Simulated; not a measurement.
**Step by step: TaCo3, relaxation of cell and atoms**

Computed with an electronic-structure code, DFT, PBE, all-electron LAPW, scalar-relativistic.

Command: `dft run input.yaml --threads 1 --pin off --max-ram 6144MiB --backend cpu --events-out ev --progress --plain --runs-dir out` The run took 6.8 min on 1 thread of Intel(R) Xeon(R) Platinum 8259CL CPU @ 2.50GHz (Skylake/Cascade Lake) (shared host), peak memory 0.9 GiB.

```yaml
crystal:
  lattice:
    - [3.67, 0.0, 0.0]
    - [0.0, 3.67, 0.0]
    - [0.0, 0.0, 3.67]
  atoms:
    - { symbol: Ta, position: [0.0, 0.0, 0.0] }
    - { symbol: Co, position: [0.0, 0.5, 0.5], spin: 2.0 }
    - { symbol: Co, position: [0.5, 0.0, 0.5], spin: 2.0 }
    - { symbol: Co, position: [0.5, 0.5, 0.0], spin: 2.0 }
magnetization:
  spin_polarized: true
kpoints:
  mp_grid: { grid: [9, 9, 9] }
scf:
  occupations: { method: fermi_dirac, width: 0.05 }
hamiltonian:
  xc: pbe
  pseudopotentials: { kind: all_electron, lapw: { basis_error: 0.001 } }
output:
  forces: true
  stress: true
relax:
  f_tol: 0.005
  max_steps: 80
  cell: {}
```

No spin–orbit coupling, which matters for the heavy atoms here.

The run is spin-polarised from parallel moments and ends with 0.00 μB in the cell; other orders may lie lower.

The cell comes from COD entry 1525075, which wasn't checked; take it as a given geometry.

Each frame lists the cell vectors (Å), then Cartesian positions (Å); symmetry keeps all forces zero. Free energies count from the first step, -538322.7811 eV.

The walk took 3 evaluations in all; steps that aren't listed are left out.

Step 1: E = 0.0 meV, P = -6.54 GPa

```
cell 3.6700 0.0000 0.0000 0.0000 3.6700 0.0000 0.0000 0.0000 3.6700
Ta    0.0000    0.0000    0.0000
Co    0.0000    1.8350    1.8350
Co    1.8350    0.0000    1.8350
Co    1.8350    1.8350    0.0000
```

Q: How does the relaxation end?

A: It converges, with a = 3.636 Å, b = 3.636 Å, c = 3.636 Å, α = 90.00°, β = 90.00°, γ = 90.00° (conventional cell, space group Pm-3m). The last solve (on a basis chosen afresh for the final cell, so its energy is not quite comparable) gives E = -28.9 meV, P = -0.01 GPa:
```
cell 3.6356 0.0000 0.0000 0.0000 3.6356 0.0000 0.0000 0.0000 3.6356
Ta    0.0000    0.0000    0.0000
Co    0.0000    1.8178    1.8178
Co    1.8178    0.0000    1.8178
Co    1.8178    1.8178    0.0000
```
